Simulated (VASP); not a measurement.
Here is a VASP 6.6.1 calculation.

File INCAR:

```
PREC = Accurate ; ENCUT = 600
EDIFF = 1E-6 ; ISMEAR = 0
SIGMA = 0.03 ; LREAL = F
LASPH = T ; NELM = 80
ALGO = Normal ; ISIF = 3
LWAVE = F ; LCHARG = F
GGA = CA ; IBRION = 2
NSW = 90 ; EDIFFG = -0.01
KPAR = 2
```

KPOINTS

```
regular mesh
0
Gamma
  12 12 5
```

Contents of POSCAR:

```
GaAs
1.0
    3.9935904432      0.0000000000      0.0000000000
   -1.9967952216      3.4585507761      0.0000000000
    0.0000000000      0.0000000000      6.5861091900
Ga As
2 2
Direct
    0.3333333300      0.6666666700      0.9999841000
    0.6666666700      0.3333333300      0.4999841000
    0.3333333300      0.6666666700      0.3740159000
    0.6666666700      0.3333333300      0.8740159000
```

Potentials or basis: VASP PAW LDA potentials, release 64 (Ga_d, As).

Command:

```console
$ cat potpaw_LDA.64/Ga_d/POTCAR potpaw_LDA.64/As/POTCAR > POTCAR
$ mpirun -np 2 vasp_std > vasp.out
```

(1) Estimate the relaxed volume.

(2) Predict the relaxed cell.

Results:

(1) 22.06 Å³/atom.

(2) a = 3.954 Å, b = 3.954 Å, c = 6.519 Å, α = 90.00°, β = 90.00°, γ = 120.00°.

Cost: the LDA cell relaxation behind this (4 atoms in its input) took 1.8 min of wall time on 2 MPI ranks of Intel Xeon Platinum 8175M (Skylake/Cascade Lake). The host was shared, so the time is rough.
